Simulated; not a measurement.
# Cu (Fm-3m): settings compared

The runs below take Cu through relaxation of cell and atoms, with rPW86-PBE+rVV10, exchange-only PBE.

All numbers are computed with an electronic-structure code; they aren't measurements. Logs are shortened: lines on timing, memory, paths and dates and some standing lists are left out, and cuts for length are marked.

## 1. The structure

Symmetry: Fm-3m, No. 225, cubic system. The conventional cell has a = 3.615 Å, b = 3.615 Å, c = 3.615 Å, α = 90.00°, β = 90.00°, γ = 90.00°. Cu (site symmetry m-3m) has 12 Cu at 2.56 Å as nearest neighbours.

## 2. Relaxation of cell and atoms, rPW86-PBE+rVV10

File input.yaml:

```yaml
crystal:
  lattice:
    - [0.0, 1.8075, 1.8075]
    - [1.8075, 0.0, 1.8075]
    - [1.8075, 1.8075, 0.0]
  atoms:
    - { symbol: Cu, position: [0.0, 0.0, 0.0] }
hamiltonian:
  xc: { exchange: rpw86, correlation: pbe }
  pseudopotentials: { kind: paw }
  dispersion: rvv10
kpoints:
  mp_grid: { grid: [13, 13, 13] }
scf:
  occupations: { method: fermi_dirac, width: 0.05 }
output:
  forces: true
  stress: true
relax:
  f_tol: 0.01
  max_steps: 40
  cell: { stress_tol: 0.05 }
```

Potentials or basis: built-in PAW.

Launch:

```bash
> dft run input.yaml --threads 2 --pin off --max-ram 5120MiB --backend cpu --events-out ev --progress --plain --runs-dir out
```

Standard output:

```text
Warning: RAYON_NUM_THREADS=2 ignored (pool sized by the plan → 2); use --threads N
Engine: dft, aarch64-unknown-linux-gnu
Pseudopotentials: kind: paw
Pseudopotential: Cu, paw, valence charge 19, recommended cutoff 420 eV (normal), Cu.paw
Functional definition: unnamed
  exchange = rpw86_x
  correlation = pbe_c + rvv10(6.3, 0.0093)
Crystal: 1 atoms, lattice volume = 11.810 Å³
Basis set: ecut = 420 eV, 259 PW (Γ), exchange–correlation on 40×40×40 points (8 copies of the dense FFT grid, shifted against one another)
Bands: 14, of which v1, the nominal top of the filled ones, is band 10 counted from 1 (9 counted from 0)
Symmetry: 48 space group operations
Space group: Fm-3m (ITA 225), of the structure as read, at distance tolerance 2.3e-5 Å
k-points: 84 of 2197
Non-local potential: Cu, projectors of the file, l = 0: 3, l = 1: 2, l = 2: 3, l = 3: 1
PAW form: soft (Blöchl's): semilocal exchange-correlation on the pseudo side does not see the compensation charge
rVV10 density: all electrons in the spheres
PAW frozen core: Cu, regenerated for the run's functional, and the local potential with it (the file was generated under x = pbe(κ = 0.804, μ = 0.2195149727645171), c = pbe(β = 0.06672455060314922))
PAW one-centre angular grid: Cu, 590 points (default); XC on 64 Gauss nodes
Initial density: superposition of atomic densities (neutral atoms: chi_scale 0, normalization atom), corrected by the library's trained network
Initial wavefunctions: pseudopotential atomic-orbital guess
Functional: x = rpw86, c = pbe(β = 0.06672455060314922) + rvv10(b = 6.3, C = 0.0093)
SCF iter   1: F=—  HF=-6650.869011 eV  |F-HF|=—  |Δ(HF+E_count)|=         —  Δρ=1.52e-2  dr2=1.31e-2  ethr=1.77e-3  ⟨swp⟩=5.7  Hψ=5958  notcnv=0
preconditioner: auto → none  [metal: Δε(μ)=0.182 eV  Ē_g=16.906 eV  σ=0.050 eV  W_gap=0.49  n_scr=0 (ndim 8)  ℏωp=35.8 eV  f_vac=0.000  D(μ)=0.32/eV (n_scr^D=0)]
SCF iter   2: F=—  HF=-6650.864622 eV  |F-HF|=—  |Δ(HF+E_count)|=   4.39e-3  Δρ=2.77e-3  dr2=5.35e-4  ethr=6.90e-5  ⟨swp⟩=2.8  Hψ=2829  notcnv=0  defer=22
SCF iter   3: F=—  HF=-6650.864637 eV  |F-HF|=—  |Δ(HF+E_count)|=   1.43e-5  Δρ=6.81e-4  dr2=2.27e-5  ethr=2.82e-6  ⟨swp⟩=2.6  Hψ=1638  notcnv=0  defer=22
SCF iter   4: F=—  HF=-6650.864705 eV  |F-HF|=—  |Δ(HF+E_count)|=   6.82e-5  Δρ=6.52e-5  dr2=1.78e-7  ethr=1.20e-7  ⟨swp⟩=2.0  Hψ=1628  notcnv=0  defer=22
iter 5 did not close the SCF: its close was put off for the readings that it lacked (scf_convergence_deferred on its scf_iter line)
SCF iter   5: F=-6650.864706 eV  HF=-6650.864706 eV  |F-HF|=2.30e-10  |Δ(HF+E_count)|=   5.99e-7  Δρ=6.23e-6  dr2=2.42e-9  ethr=9.36e-10  ⟨swp⟩=2.1  Hψ=1762  notcnv=0  defer=22
SCF iter   6: F=-6650.864706 eV  HF=-6650.864706 eV  |F-HF|=4.91e-11  |Δ(HF+E_count)|=   1.28e-9  Δρ=8.66e-7  dr2=4.00e-11  ethr=1.28e-11  ⟨swp⟩=2.0  Hψ=3493  notcnv=0
SCF 1 converged in 6 iterations: F = -6650.864706 eV  dr2 = 4.00e-11
relax step   1: F+E_penalty+E_count = -6650.86470554 eV  Δ(F+E_penalty+E_count) = +0.000e0 eV  max|allowed force component| = 0.000e0 eV/Å  Δτ_max = 0.0000 Å  P = +3.846 GPa  Ω = 11.810 Å³  (6 SCF iters, dr2 threshold 1.00e-7 eV, accepted)
Crystal: 1 atoms, lattice volume = 11.967 Å³
rVV10 density: all electrons in the spheres
Initial density: handed on by an earlier stage of this run
Initial wavefunctions: those handed on with the density
iter 1 solved again at ethr=9.21e-6 eV; its pass at ethr=3.10e-3 eV (dr2=1.75e-3 eV) is discarded
SCF iter   1: F=—  HF=-6650.867752 eV  |F-HF|=—  |Δ(HF+E_count)|=         —  Δρ=4.78e-3  dr2=1.76e-3  ethr=9.21e-6  ⟨swp⟩=2.0  Hψ=7416  notcnv=0
preconditioner: auto → none  [insulator: Δε(μ)=0.200 eV  Ē_g=16.863 eV  σ=0.050 eV  W_gap=0.52  n_scr=0 (ndim 8)  ℏωp=35.6 eV  f_vac=0.000  D(μ)=0.32/eV (n_scr^D=0)  ε∞_Penn≈5.5]
SCF iter   2: F=—  HF=-6650.867381 eV  |F-HF|=—  |Δ(HF+E_count)|=   3.72e-4  Δρ=4.09e-4  dr2=1.02e-5  ethr=9.21e-6  ⟨swp⟩=2.3  Hψ=1610  notcnv=0
SCF iter   3: F=—  HF=-6650.867360 eV  |F-HF|=—  |Δ(HF+E_count)|=   2.09e-5  Δρ=2.63e-4  dr2=7.19e-6  ethr=5.38e-8  ⟨swp⟩=2.0  Hψ=1975  notcnv=0
SCF iter   4: F=—  HF=-6650.867359 eV  |F-HF|=—  |Δ(HF+E_count)|=   1.33e-6  Δρ=4.11e-5  dr2=6.06e-8  ethr=3.78e-8  ⟨swp⟩=2.0  Hψ=1547  notcnv=0
iter 5 did not close the SCF: its close was put off for the readings that it lacked (scf_convergence_deferred on its scf_iter line)
SCF iter   5: F=-6650.867359 eV  HF=-6650.867359 eV  |F-HF|=1.37e-10  |Δ(HF+E_count)|=   1.88e-7  Δρ=2.07e-6  dr2=4.15e-10  ethr=3.19e-10  ⟨swp⟩=2.0  Hψ=1922  notcnv=0
SCF iter   6: F=-6650.867359 eV  HF=-6650.867359 eV  |F-HF|=1.82e-12  |Δ(HF+E_count)|=  8.46e-11  Δρ=4.58e-7  dr2=1.53e-11  ethr=2.18e-12  ⟨swp⟩=1.1  Hψ=3191  notcnv=0
SCF 2 converged in 6 iterations: F = -6650.867359 eV  dr2 = 1.53e-11
relax step   2: F+E_penalty+E_count = -6650.86735876 eV  Δ(F+E_penalty+E_count) = -2.653e-3 eV  max|allowed force component| = 0.000e0 eV/Å  Δτ_max = 0.0000 Å  P = +1.828 GPa  Ω = 11.967 Å³  energy of the carried Pulay correction = -1.083e-4 eV  (6 SCF iters, dr2 threshold 1.00e-7 eV, accepted)
Crystal: 1 atoms, lattice volume = 12.113 Å³
rVV10 density: all electrons in the spheres
iter 1 solved again at ethr=7.93e-6 eV; its pass at ethr=3.10e-3 eV (dr2=1.51e-3 eV) is discarded
SCF iter   1: F=—  HF=-6650.868448 eV  |F-HF|=—  |Δ(HF+E_count)|=         —  Δρ=4.39e-3  dr2=1.51e-3  ethr=7.93e-6  ⟨swp⟩=2.1  Hψ=7471  notcnv=0
preconditioner: auto → none  [insulator: Δε(μ)=0.200 eV  Ē_g=16.719 eV  σ=0.050 eV  W_gap=0.52  n_scr=0 (ndim 8)  ℏωp=35.4 eV  f_vac=0.000  D(μ)=0.32/eV (n_scr^D=0)  ε∞_Penn≈5.5]
SCF iter   2: F=—  HF=-6650.868135 eV  |F-HF|=—  |Δ(HF+E_count)|=   3.13e-4  Δρ=3.71e-4  dr2=8.90e-6  ethr=7.93e-6  ⟨swp⟩=2.2  Hψ=1609  notcnv=0
SCF iter   3: F=—  HF=-6650.868120 eV  |F-HF|=—  |Δ(HF+E_count)|=   1.48e-5  Δρ=2.41e-4  dr2=6.12e-6  ethr=4.68e-8  ⟨swp⟩=2.2  Hψ=1960  notcnv=0
SCF iter   4: F=—  HF=-6650.868119 eV  |F-HF|=—  |Δ(HF+E_count)|=   1.16e-6  Δρ=3.56e-5  dr2=4.72e-8  ethr=3.22e-8  ⟨swp⟩=2.0  Hψ=1563  notcnv=0
iter 5 did not close the SCF: its close was put off for the readings that it lacked (scf_convergence_deferred on its scf_iter line)
SCF iter   5: F=-6650.868119 eV  HF=-6650.868119 eV  |F-HF|=9.82e-11  |Δ(HF+E_count)|=   1.46e-7  Δρ=1.59e-6  dr2=2.14e-10  ethr=2.48e-10  ⟨swp⟩=2.0  Hψ=1923  notcnv=0
SCF iter   6: F=-6650.868119 eV  HF=-6650.868119 eV  |F-HF|=0.00e0  |Δ(HF+E_count)|=  9.82e-11  Δρ=4.13e-7  dr2=1.25e-11  ethr=1.13e-12  ⟨swp⟩=1.1  Hψ=3188  notcnv=0
SCF 3 converged in 6 iterations: F = -6650.868119 eV  dr2 = 1.25e-11
relax step   3: F+E_penalty+E_count = -6650.86811866 eV  Δ(F+E_penalty+E_count) = -7.599e-4 eV  max|allowed force component| = 0.000e0 eV/Å  Δτ_max = 0.0000 Å  P = +0.085 GPa  Ω = 12.113 Å³  energy of the carried Pulay correction = -2.075e-4 eV  (6 SCF iters, dr2 threshold 1.00e-7 eV, accepted)
Crystal: 1 atoms, lattice volume = 12.120 Å³
rVV10 density: all electrons in the spheres
iter 1 solved again at ethr=1.89e-8 eV; its pass at ethr=3.10e-3 eV (dr2=3.60e-6 eV) is discarded
SCF iter   1: F=—  HF=-6650.868117 eV  |F-HF|=—  |Δ(HF+E_count)|=         —  Δρ=2.14e-4  dr2=3.59e-6  ethr=1.89e-8  ⟨swp⟩=2.1  Hψ=7330  notcnv=0
preconditioner: auto → none  [insulator: Δε(μ)=0.197 eV  Ē_g=16.687 eV  σ=0.050 eV  W_gap=0.51  n_scr=0 (ndim 8)  ℏωp=35.4 eV  f_vac=0.000  D(μ)=0.32/eV (n_scr^D=0)  ε∞_Penn≈5.5]
SCF iter   2: F=—  HF=-6650.868116 eV  |F-HF|=—  |Δ(HF+E_count)|=   7.57e-7  Δρ=1.79e-5  dr2=2.22e-8  ethr=1.89e-8  ⟨swp⟩=2.2  Hψ=1603  notcnv=0
iter 3 did not close the SCF: its close was put off for the readings that it lacked (scf_convergence_deferred on its scf_iter line)
SCF iter   3: F=-6650.868116 eV  HF=-6650.868116 eV  |F-HF|=8.28e-9  |Δ(HF+E_count)|=   2.88e-8  Δρ=1.17e-5  dr2=1.45e-8  ethr=1.17e-10  ⟨swp⟩=2.4  Hψ=1969  notcnv=0
iter 4 did not close the SCF: its close was put off for the readings that it lacked (scf_convergence_deferred on its scf_iter line)
SCF iter   4: F=-6650.868116 eV  HF=-6650.868116 eV  |F-HF|=2.26e-10  |Δ(HF+E_count)|=   2.77e-9  Δρ=1.66e-6  dr2=1.06e-10  ethr=7.62e-11  ⟨swp⟩=2.0  Hψ=1559  notcnv=0
iter 5 did not close the SCF: its close was put off for the readings that it lacked (scf_convergence_deferred on its scf_iter line)
SCF iter   5: F=-6650.868116 eV  HF=-6650.868116 eV  |F-HF|=1.82e-12  |Δ(HF+E_count)|=  3.21e-10  Δρ=7.35e-8  dr2=3.61e-13  ethr=1.00e-12  ⟨swp⟩=2.0  Hψ=1651  notcnv=0
SCF iter   6: F=-6650.868116 eV  HF=-6650.868116 eV  |F-HF|=1.82e-12  |Δ(HF+E_count)|=  1.82e-12  Δρ=2.01e-8  dr2=2.71e-14  ethr=1.00e-12  ⟨swp⟩=1.0  Hψ=2701  notcnv=0
SCF 4 converged in 6 iterations: F = -6650.868116 eV  dr2 = 2.71e-14
relax step   4: F+E_penalty+E_count = -6650.86811574 eV  Δ(F+E_penalty+E_count) = +2.916e-6 eV  max|allowed force component| = 0.000e0 eV/Å  Δτ_max = 0.0000 Å  P = +0.002 GPa  Ω = 12.120 Å³  energy of the carried Pulay correction = -2.124e-4 eV  (6 SCF iters, dr2 threshold 1.79e-8 eV, accepted)
rVV10 density: all electrons in the spheres
Initial wavefunctions: pseudopotential atomic-orbital guess (no wavefunctions were taken with the density)
iter 1 solved again at ethr=6.08e-10 eV; its pass at ethr=3.10e-3 eV (dr2=1.16e-7 eV) is discarded
SCF iter   1: F=—  HF=-6650.868293 eV  |F-HF|=—  |Δ(HF+E_count)|=         —  Δρ=1.19e-4  dr2=8.85e-8  ethr=6.08e-10  ⟨swp⟩=4.2  Hψ=10157  notcnv=0
preconditioner: auto → none  [insulator: Δε(μ)=0.196 eV  Ē_g=16.686 eV  σ=0.050 eV  W_gap=0.51  n_scr=0 (ndim 8)  ℏωp=35.4 eV  f_vac=0.000  D(μ)=0.32/eV (n_scr^D=0)  ε∞_Penn≈5.5]
SCF iter   2: F=—  HF=-6650.868298 eV  |F-HF|=—  |Δ(HF+E_count)|=   4.31e-6  Δρ=5.80e-5  dr2=2.12e-8  ethr=4.66e-10  ⟨swp⟩=2.0  Hψ=1613  notcnv=0
SCF iter   3: F=—  HF=-6650.868299 eV  |F-HF|=—  |Δ(HF+E_count)|=   1.43e-6  Δρ=1.12e-5  dr2=3.53e-9  ethr=1.12e-10  ⟨swp⟩=2.0  Hψ=1630  notcnv=0
SCF iter   4: F=—  HF=-6650.868299 eV  |F-HF|=—  |Δ(HF+E_count)|=   2.70e-8  Δρ=1.71e-6  dr2=1.02e-10  ethr=1.86e-11  ⟨swp⟩=2.0  Hψ=1646  notcnv=0
iter 5 did not close the SCF: its close was put off for the readings that it lacked (scf_convergence_deferred on its scf_iter line)
SCF iter   5: F=-6650.868299 eV  HF=-6650.868299 eV  |F-HF|=9.09e-13  |Δ(HF+E_count)|=  7.15e-10  Δρ=1.17e-7  dr2=8.84e-13  ethr=1.00e-12  ⟨swp⟩=2.0  Hψ=1559  notcnv=0
SCF iter   6: F=-6650.868299 eV  HF=-6650.868299 eV  |F-HF|=1.82e-12  |Δ(HF+E_count)|=  1.82e-12  Δρ=8.32e-9  dr2=2.30e-15  ethr=1.00e-12  ⟨swp⟩=3.1  Hψ=4295  notcnv=0
SCF 5 converged in 6 iterations: F = -6650.868299 eV  dr2 = 2.30e-15
relax step   5: F+E_penalty+E_count = -6650.86829901 eV  Δ(F+E_penalty+E_count) = -1.833e-4 eV  max|allowed force component| = 0.000e0 eV/Å  Δτ_max = 0.0000 Å  P = -0.008 GPa  Ω = 12.120 Å³  stress off target by 7.88e-3 GPa  SCF on the basis re-selected at this cell (its energy is not comparable with the rows above)  (6 SCF iters)
basis re-selected at this cell: Δ(F+E_penalty+E_count) = -1.833e-4 eV, ΔP = -0.010 GPa vs the last step (what re-selecting the basis moved, of the pressure what is left beyond the Pulay correction that the steps carried, after the strain that the cell walked since its last selection, with what the two solves' SCF thresholds leave and, on support functions, any second-order correction that the steps lacked; it is no measure of the basis error at this ecutwfc). This SCF's stress stands 7.88e-3 GPa from its target on what of the cell is left free (relax.cell.stress_tol is 5.00e-2 GPa) and its largest allowed force component is 0.00e0 eV/Å (relax.f_tol is 1.00e-2 eV/Å): within both
SCF converged after 6 iterations
Free energy (F): -6650.868299 eV
Harris-Foulkes:  -6650.868299 eV  (|F-HF|=1.82e-12)
Internal energy: -6650.865616 eV  (E = F + TS)
E sigma→0 (E₀):  -6650.866958 eV
Entropy (-TS):   -0.002683 eV (-2.683 meV/atom)
Fermi energy:    16.457430 eV
--- Per-component energies (eV) ---
  E_band       = -368.908548
  E_kinetic    = 300.234249
  E_local      = -4089.155862  (includes V_loc(G=0)·N_el)
  E_nonlocal   = 383.296748
  E_hartree    = 1802.567585
  E_xc         = -87.716905
  E_vxc        = -114.491258  (∫ρ·V_xc dr)
  E_paw        = -1691.741416  (= ΣΔE_a)
  E_vpaw       = -453.927750  (= ΣTr[D̂ρ^β])
  E_aug_tail   = 0.000153  (compensation charges beyond the density's cutoff)
  E_ewald      = -3268.171144
  E_core_change = -0.179024  (= ΣΔE_core)
  E_smearing   = -0.002683  (= −TS)
  E_closure    = -0.000000  (closes the sum)
  Σ components = -6650.868299   (vs F -6650.868299, Δ=0.00e0)
--- Forces (eV/Å), atoms counted from 1 ---
  atom   1  Cu    -0.00000000    -0.00000000    -0.00000000
  max |Σ_I F_I| component: 5.34e-32 eV/Å
--- Stress (GPa, compression-positive) ---
       -0.007884       0.000000       0.000000
        0.000000      -0.007884      -0.000000
        0.000000      -0.000000      -0.007884
  P = ⅓ Tr σ = -0.0079 GPa (-0.079 kbar)
--- Relaxed structure (4 steps of the walk, 4 accepted, 1 SCFs on fresh bases) ---
  F+E_penalty+E_count = -6650.86829901 eV   max|allowed force component| = 0.000e0 eV/Å   (the final SCF, on the basis selected at the relaxed cell)
  cell:  # Å, volume = 12.1197 Å³
    - [-3.18460752055975e-36, 1.823141994220429, 1.823141994220429]
    - [1.823141994220429, 1.0031513689763194e-34, 1.823141994220429]
    - [1.823141994220429, 1.823141994220429, 1.433073384251885e-35]
  atoms:
    - { symbol: Cu, position: [0.0, 0.0, 0.0] }
```

It took 3.8 s on 2 threads of Arm Neoverse V1, shared host; peak memory 0.29 GiB.

Results:

* Free energy: -6650.8683 eV
* Relaxed volume: 12.12 Å³/atom
* Relaxed cell: a = 2.578 Å, b = 2.578 Å, c = 2.578 Å, α = 60.00°, β = 60.00°, γ = 60.00°
* Space group after relaxing (to 0.05 Å): Fm-3m (No. 225)
* Energy gained by relaxing: 3.6 meV/atom
* Ionic steps: 5
* Pressure after relaxing: 0.0 GPa

Step by step:
| step | energy change (eV) | largest force (eV/Å) | volume (Å³) |
| --- | --- | --- | --- |
| 1 | 0.0000 | 0.0000 | 11.81 |
| 2 | -0.0027 | 0.0000 | 11.97 |
| 3 | -0.0034 | 0.0000 | 12.11 |
| 4 | -0.0034 | 0.0000 | 12.12 |
| 5 | -0.0036 | 0.0000 | 12.12 |

Final structure:
```yaml
crystal:
  lattice:
    - [0.00000, 1.82314, 1.82314]
    - [1.82314, 0.00000, 1.82314]
    - [1.82314, 1.82314, 0.00000]
  atoms:
    - { symbol: Cu, position: [0.00000, 0.00000, 0.00000] }
```

Caveat: the plane-wave basis is chosen anew once the cell has moved, so the energies of steps on either side of that aren't comparable; the PAW data sets come from PBE, with cores solved anew for the run's functional, which leaves a small shift of forces and pressure. Zero-point motion and thermal expansion aren't in these numbers.

## 3. Relaxation of cell and atoms, exchange-only PBE

Edit input.yaml of step 2 so:

```diff
@@ -8,5 +8,4 @@
 hamiltonian:
-  xc: { exchange: rpw86, correlation: pbe }
+  xc: { exchange: pbe, correlation: none }
   pseudopotentials: { kind: paw }
-  dispersion: rvv10
 kpoints:
```

Potentials or basis: built-in PAW.

Launch:

```bash
> dft run input.yaml --threads 2 --pin off --max-ram 5120MiB --backend cpu --events-out ev --progress --plain --runs-dir out
```

Standard output:

```text
Warning: RAYON_NUM_THREADS=2 ignored (pool sized by the plan → 2); use --threads N
[... 4 set-up lines as earlier in the session ...]
  exchange = pbe_x
  correlation = 0
Crystal: 1 atoms, lattice volume = 11.810 Å³
Basis set: ecut = 420 eV, 259 PW (Γ), exchange–correlation on 36×36×36 points (8 copies of the dense FFT grid, shifted against one another)
Bands: 14, of which v1, the nominal top of the filled ones, is band 10 counted from 1 (9 counted from 0)
[... 2 set-up lines as earlier in the session ...]
k-points: 84 of 2197
[... 6 set-up lines as earlier in the session ...]
Functional: x = pbe(κ = 0.804, μ = 0.2195149727645171), c = none
SCF iter   1: F=—  HF=-6587.089848 eV  |F-HF|=—  |Δ(HF+E_count)|=         —  Δρ=1.11e-2  dr2=5.18e-3  ethr=1.77e-3  ⟨swp⟩=5.6  Hψ=5963  notcnv=0
preconditioner: auto → none  [metal: Δε(μ)=0.056 eV  Ē_g=17.046 eV  σ=0.050 eV  W_gap=0.26  n_scr=0 (ndim 8)  ℏωp=35.8 eV  f_vac=0.000  D(μ)=0.30/eV (n_scr^D=0)]
SCF iter   2: F=—  HF=-6587.087322 eV  |F-HF|=—  |Δ(HF+E_count)|=   2.53e-3  Δρ=3.68e-3  dr2=1.29e-3  ethr=2.72e-5  ⟨swp⟩=2.9  Hψ=2964  notcnv=0  defer=22
SCF iter   3: F=—  HF=-6587.087283 eV  |F-HF|=—  |Δ(HF+E_count)|=   3.95e-5  Δρ=1.15e-3  dr2=1.11e-4  ethr=6.77e-6  ⟨swp⟩=1.2  Hψ=1228  notcnv=0  defer=22
SCF iter   4: F=—  HF=-6587.087330 eV  |F-HF|=—  |Δ(HF+E_count)|=   4.68e-5  Δρ=1.63e-4  dr2=1.78e-6  ethr=5.85e-7  ⟨swp⟩=2.5  Hψ=1679  notcnv=0  defer=22
SCF iter   5: F=—  HF=-6587.087327 eV  |F-HF|=—  |Δ(HF+E_count)|=   2.24e-6  Δρ=6.20e-6  dr2=1.83e-9  ethr=9.35e-9  ⟨swp⟩=2.0  Hψ=1624  notcnv=0  defer=22
SCF iter   6: F=-6587.087327 eV  HF=-6587.087327 eV  |F-HF|=1.52e-10  |Δ(HF+E_count)|=   5.10e-9  Δρ=1.15e-6  dr2=4.73e-11  ethr=9.62e-12  ⟨swp⟩=1.8  Hψ=3778  notcnv=0
[... 115 lines left out ...]
E sigma→0 (E₀):  -6587.229484 eV
Entropy (-TS):   -0.003489 eV (-3.489 meV/atom)
Fermi energy:    14.914807 eV
--- Per-component energies (eV) ---
  E_band       = -388.222249
  E_kinetic    = 299.021444
  E_local      = -4373.065831  (includes V_loc(G=0)·N_el)
  E_nonlocal   = 382.067589
  E_hartree    = 1921.706921
  E_xc         = -80.639858
  E_vxc        = -104.152862  (∫ρ·V_xc dr)
  E_paw        = -1636.461556  (= ΣΔE_a)
  E_vpaw       = -435.506683  (= ΣTr[D̂ρ^β])
  E_aug_tail   = 0.000252  (compensation charges beyond the density's cutoff)
  E_ewald      = -3099.867319
  E_core_change = 0.010619  (= ΣΔE_core)
  E_smearing   = -0.003489  (= −TS)
  E_closure    = -0.000000  (closes the sum)
  Σ components = -6587.231228   (vs F -6587.231228, Δ=0.00e0)
--- Forces (eV/Å), atoms counted from 1 ---
  atom   1  Cu    -0.00000000     0.00000000     0.00000000
  max |Σ_I F_I| component: 9.04e-32 eV/Å
--- Stress (GPa, compression-positive) ---
       -0.003834      -0.000000       0.000000
       -0.000000      -0.003834      -0.000000
        0.000000      -0.000000      -0.003834
  P = ⅓ Tr σ = -0.0038 GPa (-0.038 kbar)
--- Relaxed structure (7 steps of the walk, 7 accepted, 2 SCFs on fresh bases) ---
  F+E_penalty+E_count = -6587.23122805 eV   max|allowed force component| = 0.000e0 eV/Å   (the final SCF, on the basis selected at the relaxed cell)
  cell:  # Å, volume = 14.2029 Å³
    - [9.020382434493205e-34, 1.922127447025268, 1.922127447025268]
    - [1.922127447025268, 2.6193580531526595e-34, 1.922127447025268]
    - [1.922127447025268, 1.922127447025268, -9.235361809623257e-35]
  atoms:
    - { symbol: Cu, position: [0.0, 0.0, 0.0] }
```

Run time: 5.4 s. Hardware: 2 threads of Arm Neoverse V1, shared host; peak memory 0.28 GiB.

Results:

```yaml
Free_energy: -6587.2312 eV
Relaxed_volume: 14.20 Å³/atom
Relaxed_cell: a = 2.718 Å, b = 2.718 Å, c = 2.718 Å, α = 60.00°, β = 60.00°, γ = 60.00°
Space_group_after_relaxing_to_0.05_Å: Fm-3m (No. 225)
Energy_gained_by_relaxing: 143.9 meV/atom
Ionic_steps: 9
Pressure_after_relaxing: 0.0 GPa
```

Step by step:
```tsv
step	energy change (eV)	largest force (eV/Å)	volume (Å³)
1	0.0000	0.0000	11.81
2	-0.1006	0.0000	12.78
3	-0.1387	0.0000	13.76
4	-0.1410	0.0000	14.14
5	-0.1410	0.0000	14.11
6	-0.1438	0.0000	14.11
7	-0.1439	0.0000	14.19
8	-0.1439	0.0000	14.20
9	-0.1439	0.0000	14.20
```

Final structure:
```
Cu
1.0
     0.00000    1.92213    1.92213
     1.92213    0.00000    1.92213
     1.92213    1.92213    0.00000
Cu
1
Direct
  0.00000 0.00000 0.00000
```

Caveat: the volume moved by over 15 %; the plane-wave basis is chosen anew once the cell has moved, so the energies of steps on either side of that aren't comparable; the volume moved by +20 % from the deposited cell, more than functionals usually miss; the PAW data sets come from PBE, with cores solved anew for the run's functional, which leaves a small shift of forces and pressure. Zero-point motion and thermal expansion aren't in these numbers.
